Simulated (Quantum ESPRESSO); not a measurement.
Here is a Quantum ESPRESSO 7.5 calculation.

Contents of pw.in:

```
&CONTROL
  calculation = 'scf'
  prefix = 'pwscf'
  outdir = './tmp'
  pseudo_dir = './pseudo'
  tprnfor = .true.
  tstress = .true.
  disk_io = 'low'
/
&SYSTEM
  ibrav = 0
  nat = 12
  ntyp = 3
  ecutwfc = 84
  nbnd = 26
  occupations = 'smearing'
  smearing = 'fd'
  degauss = 0.00367493
/
&ELECTRONS
  conv_thr = 2.4d-09
  electron_maxstep = 120
  mixing_beta = 0.5
/
ATOMIC_SPECIES
N     14.0070 N.upf
Li     6.9400 Li.upf
H      1.0080 H.upf
CELL_PARAMETERS angstrom
  -2.4382500000    2.4382500000    4.9384500000
   2.4382500000   -2.4382500000    4.9384500000
   2.4382500000    2.4382500000   -4.9384500000
ATOMIC_POSITIONS angstrom
N      0.0000000000    0.0000000000    0.0000000000
N      0.0000000000    2.4382500000    2.4692250000
Li     1.0026084000    3.3842910000    0.9195393900
Li     0.9460410000    3.8738916000   -1.5496856100
Li     1.4356416000   -0.9460410000    5.8579893900
Li     1.4922090000   -1.4356416000    3.3887643900
Li     1.4356416000    1.4922090000    6.4881356100
Li     1.4922090000    1.0026084000   -0.9195393900
Li     1.0026084000    0.9460410000    1.5496856100
Li     0.9460410000    1.4356416000    4.0189106100
H      0.0000000000    0.0000000000    4.9384500000
H      2.4382500000    0.0000000000    2.4692250000
K_POINTS automatic
8 8 8 0 0 0
```

Contents of pp_density.in:

```
&INPUTPP
  prefix = 'pwscf'
  outdir = './tmp'
  filplot = 'density.dat'
  plot_num = 0
/
&PLOT
  nfile = 1
  filepp(1) = 'density.dat'
  iflag = 3
  output_format = 6
  fileout = 'density.cube'
/
```

File pp_potential.in:

```
&INPUTPP
  prefix = 'pwscf'
  outdir = './tmp'
  filplot = 'potential.dat'
  plot_num = 11
/
&PLOT
  nfile = 1
  filepp(1) = 'potential.dat'
  iflag = 3
  output_format = 6
  fileout = 'potential.cube'
/
```

The input pp_elf.in:

```
&INPUTPP
  prefix = 'pwscf'
  outdir = './tmp'
  filplot = 'elf.dat'
  plot_num = 8
/
&PLOT
  nfile = 1
  filepp(1) = 'elf.dat'
  iflag = 3
  output_format = 6
  fileout = 'elf.cube'
/
```

The input bands.in:

```
&CONTROL
  calculation = 'bands'
  prefix = 'pwscf'
  outdir = './tmp'
  pseudo_dir = './pseudo'
  disk_io = 'low'
  verbosity = 'high'
/
&SYSTEM
  ibrav = 0
  nat = 12
  ntyp = 3
  ecutwfc = 84
  nbnd = 26
  occupations = 'smearing'
  smearing = 'fd'
  degauss = 0.00367493
/
&ELECTRONS
  conv_thr = 1d-08
  electron_maxstep = 120
  mixing_beta = 0.5
  diago_full_acc = .true.
/
ATOMIC_SPECIES
N     14.0070 N.upf
Li     6.9400 Li.upf
H      1.0080 H.upf
CELL_PARAMETERS angstrom
  -2.4382500000    2.4382500000    4.9384500000
   2.4382500000   -2.4382500000    4.9384500000
   2.4382500000    2.4382500000   -4.9384500000
ATOMIC_POSITIONS angstrom
N      0.0000000000    0.0000000000    0.0000000000
N      0.0000000000    2.4382500000    2.4692250000
Li     1.0026084000    3.3842910000    0.9195393900
Li     0.9460410000    3.8738916000   -1.5496856100
Li     1.4356416000   -0.9460410000    5.8579893900
Li     1.4922090000   -1.4356416000    3.3887643900
Li     1.4356416000    1.4922090000    6.4881356100
Li     1.4922090000    1.0026084000   -0.9195393900
Li     1.0026084000    0.9460410000    1.5496856100
Li     0.9460410000    1.4356416000    4.0189106100
H      0.0000000000    0.0000000000    4.9384500000
H      2.4382500000    0.0000000000    2.4692250000
K_POINTS crystal
60
 0.0000000000  0.0000000000  0.0000000000 1
 0.0000000000  0.0000000000  0.0625000000 1
 0.0000000000  0.0000000000  0.1250000000 1
 0.0000000000  0.0000000000  0.1875000000 1
 0.0000000000  0.0000000000  0.2500000000 1
 0.0000000000  0.0000000000  0.3125000000 1
 0.0000000000  0.0000000000  0.3750000000 1
 0.0000000000  0.0000000000  0.4375000000 1
 0.0000000000  0.0000000000  0.5000000000 1
-0.1218835649  0.1218835649  0.5000000000 1
-0.1691481192  0.1691481192  0.4527354456 1
-0.2164126736  0.2164126736  0.4054708912 1
-0.2636772280  0.2636772280  0.3582063368 1
-0.3109417824  0.3109417824  0.3109417824 1
-0.2720740596  0.2720740596  0.2720740596 1
-0.2332063368  0.2332063368  0.2332063368 1
-0.1943386140  0.1943386140  0.1943386140 1
-0.1554708912  0.1554708912  0.1554708912 1
-0.1166031684  0.1166031684  0.1166031684 1
-0.0777354456  0.0777354456  0.0777354456 1
-0.0388677228  0.0388677228  0.0388677228 1
 0.0000000000  0.0000000000  0.0000000000 1
 0.0833333333  0.0833333333 -0.0833333333 1
 0.1666666667  0.1666666667 -0.1666666667 1
 0.2500000000  0.2500000000 -0.2500000000 1
 0.3333333333  0.3333333333 -0.3333333333 1
 0.4166666667  0.4166666667 -0.4166666667 1
 0.5000000000  0.5000000000 -0.5000000000 1
 0.4621883565  0.5378116435 -0.4621883565 1
 0.4243767130  0.5756232870 -0.4243767130 1
 0.3865650695  0.6134349305 -0.3865650695 1
 0.3487534259  0.6512465741 -0.3487534259 1
 0.3109417824  0.6890582176 -0.3109417824 1
 0.2072945216  0.6260388117 -0.2072945216 1
 0.1036472608  0.5630194059 -0.1036472608 1
 0.0000000000  0.5000000000  0.0000000000 1
 0.0357142857  0.4642857143  0.0357142857 1
 0.0714285714  0.4285714286  0.0714285714 1
 0.1071428571  0.3928571429  0.1071428571 1
 0.1428571429  0.3571428571  0.1428571429 1
 0.1785714286  0.3214285714  0.1785714286 1
 0.2142857143  0.2857142857  0.2142857143 1
 0.2500000000  0.2500000000  0.2500000000 1
 0.3125000000  0.3125000000  0.1570291088 1
 0.3750000000  0.3750000000  0.0640582176 1
 0.4375000000  0.4375000000 -0.0289126736 1
 0.5000000000  0.5000000000 -0.1218835649 1
 0.5000000000  0.5000000000 -0.1638965021 1
 0.5000000000  0.5000000000 -0.2059094393 1
 0.5000000000  0.5000000000 -0.2479223766 1
 0.5000000000  0.5000000000 -0.2899353138 1
 0.5000000000  0.5000000000 -0.3319482510 1
 0.5000000000  0.5000000000 -0.3739611883 1
 0.5000000000  0.5000000000 -0.4159741255 1
 0.5000000000  0.5000000000 -0.4579870628 1
 0.5000000000  0.5000000000 -0.5000000000 1
 0.0000000000  0.0000000000  0.5000000000 1
 0.0833333333  0.0833333333  0.4166666667 1
 0.1666666667  0.1666666667  0.3333333333 1
 0.2500000000  0.2500000000  0.2500000000 1
```

Potentials or basis: PseudoDojo 0.4.1 SR PBE standard.

Command:

```bash
$ OMP_NUM_THREADS=1 pw.x -in pw.in > pw.out
$ OMP_NUM_THREADS=1 pp.x -in pp_density.in > pp_density.out
$ OMP_NUM_THREADS=1 pp.x -in pp_potential.in > pp_potential.out
$ OMP_NUM_THREADS=1 pp.x -in pp_elf.in > pp_elf.out
$ OMP_NUM_THREADS=1 pw.x -in bands.in > bands.out
```

**Question.** Predict the largest force.

**Answer.** 0.062 eV/Å.

**Question.** Estimate the pressure.

**Answer.** -0.3 GPa.

Forces on the atoms (eV/Å):
```
N    0.000  0.000  0.000
N    0.000  0.000  0.000
Li   0.050 -0.027 -0.026
Li  -0.027 -0.050 -0.026
Li  -0.050  0.027 -0.026
Li   0.027  0.050 -0.026
Li  -0.050  0.027  0.026
Li   0.027  0.050  0.026
Li   0.050 -0.027  0.026
Li  -0.027 -0.050  0.026
H    0.000  0.000  0.000
H    0.000  0.000  0.000
```

The PBE band structure behind this (12 atoms in its input) needed 14 min of wall time on one thread of AMD EPYC 7R43 (Zen 3). The host was shared, so the time is rough.
